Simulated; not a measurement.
**MgTe (P6_3mc): SCF with error handling**

The task is an SCF with error handling, for MgTe (P6_3mc).

Computed with the Python package of the program. Level of theory: DFT RPBE, plane waves, PAW.

## Step 1: The structure

Symmetry: P6_3mc, No. 186, hexagonal system. Conventional cell: a = 4.520 Å, b = 4.520 Å, c = 7.330 Å, α = 90.00°, β = 90.00°, γ = 120.00°. Mg (site symmetry 3m) has 4 Te at 2.74 to 2.82 Å as nearest neighbours. Around Te (site symmetry 3m) lie 4 Mg at 2.74 to 2.82 Å.

mgte.cif, read by the script:

```cif
data_MgTe
_cell_length_a 4.520000
_cell_length_b 4.520000
_cell_length_c 7.330000
_cell_angle_alpha 90.00000
_cell_angle_beta 90.00000
_cell_angle_gamma 120.00000
_symmetry_space_group_name_H-M 'P 1'
_symmetry_Int_Tables_number 1
loop_
_symmetry_equiv_pos_as_xyz
'x, y, z'
loop_
_atom_site_label
_atom_site_type_symbol
_atom_site_fract_x
_atom_site_fract_y
_atom_site_fract_z
Mg1 Mg    0.333333    0.666667    0.000000
Mg2 Mg    0.666667    0.333333    0.500000
Te3 Te    0.333333    0.666667    0.385000
Te4 Te    0.666667    0.333333    0.885000
```

## Step 2: Script

Contents of run_robust.py:

```python
import warnings

import dft as az
from ase.io import read

atoms = read("mgte.cif")
crystal = az.Crystal.from_ase(atoms)

model = (
    crystal.calculation()
    .functional("rpbe")
    .basis(18 * az.Ha, density_ratio=6)
    .kpoints(5, 5, 3)
    .mixing("anderson", preconditioner="kerker")
    .eigensolver("auto", mixed_precision=False)
    .scf(max_iterations=80)
)

warnings.simplefilter("ignore")
data = None
try:
    result = model.occupations("fixed").scf(max_iterations=60).band_table().run(threads=1, backend="cpu")
    kinds = {n["data"]["kind"] for n in result.notices if n["data"].get("severity") != "audit"}
    print("fixed occupations: gap by band count", round(result.report["gap_by_band_count_ev"], 3), "eV, notices", sorted(kinds))
    if result.report["gap_by_band_count_ev"] > 0.1:
        data = result.report
except az.DftError as error:
    print(type(error).__name__, "under fixed occupations:", str(error)[:140])
if data is None:
    data = model.occupations("cold", width=0.05).run(threads=1, backend="cpu").report
    print("smeared: TS =", round(data["entropy_ts_ev"], 5), "eV")
print(f"F = {data['free_energy_ev']:.5f} eV")
```

## Step 3: What the engine is handed

The engine receives this input:

```yaml
crystal:
  lattice:
    - [4.52, 0.0, 0.0]
    - [-2.259999999999999, 3.9144348251056624, 0.0]
    - [0.0, 0.0, 7.33]
  atoms:
    - { symbol: Mg, position: [0.3333330000000001, 0.6666670000000001, 0.0] }
    - { symbol: Mg, position: [0.666667, 0.33333300000000005, 0.5] }
    - { symbol: Te, position: [0.3333330000000001, 0.6666670000000001, 0.385] }
    - { symbol: Te, position: [0.666667, 0.33333300000000005, 0.885] }
basis:
  ecutwfc: 489.804952427784
  ecutrho_ratio: 6
kpoints:
  mp_grid:
    grid: [5, 5, 3]
hamiltonian:
  xc: rpbe
scf:
  max_iter: 60
  mixing:
    algorithm: anderson
    preconditioner: kerker
  occupations:
    method: fixed
  eigensolver:
    kind: auto
    mixed_precision: false
output:
  eigenvalues: true
```

## Step 4: The run

Launch:

```console
> python run_robust.py
```

Standard output:

```text
fixed occupations: gap by band count 2.749 eV, notices []
F = -17834.39722 eV
```

Run time: 4.4 s. Hardware: 1 thread of Intel Xeon Platinum 8259CL at 2.50GHz (Skylake/Cascade Lake), shared host; peak memory 0.51 GiB.

## Step 5: What the engine kept of the run

The report of the run holds:

| item | value |
| --- | --- |
| SCF cycles in all | 8 |
| k-points solved | 10 |
| plane waves | 3177 |
| bands | 32 |
| valence electrons | 52 |
| free energy (eV) | -17834.39722 |
| Fermi level (eV) | 4.921 |
| lowest empty less highest filled level on the mesh, by band count (eV) | 2.749 |

## Step 6: What came out

| quantity | value |
| --- | --- |
| free energy | -17834.3972 eV (-4458.5993 eV/atom) |
| gap on the mesh | 2.75 eV |

In words: On the mesh the gap is 2.75 eV; the true edges may lie between its points. Spin-orbit coupling is left out, which matters for the heavy elements here. Notes:
- Along an axis with an odd division the mesh misses the point at one half; a gap read on a finite mesh is an upper bound on this functional's gap.
- Gaps and levels are Kohn-Sham values on a finite set of k-points, without spin-orbit coupling.
